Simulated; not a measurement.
## BaAg$_{2}$S$_{2}$: quadrupole couplings from first principles

```xyz
5
Lattice="4.3860 0.0000 0.0000 -2.1930 3.7984 0.0000 0.0000 0.0000 7.1940" Properties=species:S:1:pos:R:3 pbc="T T T"
Ba    0.0000    0.0000    0.0000
Ag    0.0000    2.5323    4.4783
Ag    2.1930    1.2661    2.7157
S     0.0000    2.5323    1.8194
S     2.1930    1.2661    5.3746
```

Atom numbers follow the list: Ba1, Ag2, Ag3, S4, S5.

The cell is COD entry 1509711, as deposited and not checked against the literature; nothing was relaxed.

Methods: DFT, PBE, all-electron PAW with datasets made for the crystal, scalar-relativistic; DFT, PBE, PAW with the program's default frozen-core files, scalar-relativistic.

For the crystal-made all-electron datasets (AE datasets): a Γ-centred 6×6×3 k mesh, Fermi–Dirac smearing of 0.02 eV, cutoff 260 eV (chosen by the program for this cell), no spin polarisation. PAW takes a cutoff of 420 eV at this cell. The runs share mesh, smearing and spin set-up.

Spin–orbit coupling is left out, which moves gradients at and beside heavy atoms by some per cent and at worst by a factor of two.

Vzz is the principal value of largest size of the traceless field-gradient tensor, in 10²¹ V/m², and η = (Vxx − Vyy)/Vzz with |Vzz| ≥ |Vyy| ≥ |Vxx|.

(1) Give the field gradient at each independent site.

Answers

(1) 
```json
{"site": "Ba1", "site symmetry": "-3m.", "Vzz (η), AE datasets": "-1.26 (η = 0.00)", "Vzz (η), PAW": "-1.26 (η = 0.00)"}
{"site": "Ag2", "site symmetry": "3m.", "Vzz (η), AE datasets": "0.33 (η = 0.00)", "Vzz (η), PAW": "0.33 (η = 0.00)"}
{"site": "S4", "site symmetry": "3m.", "Vzz (η), AE datasets": "0.33 (η = 0.00)", "Vzz (η), PAW": "0.33 (η = 0.00)"}
```

Of two timed runs behind this (inputs of 5 atoms), the shorter took 13 s of wall time and the longer 17 s, on 2 threads (processor not recorded). The program was a development build.
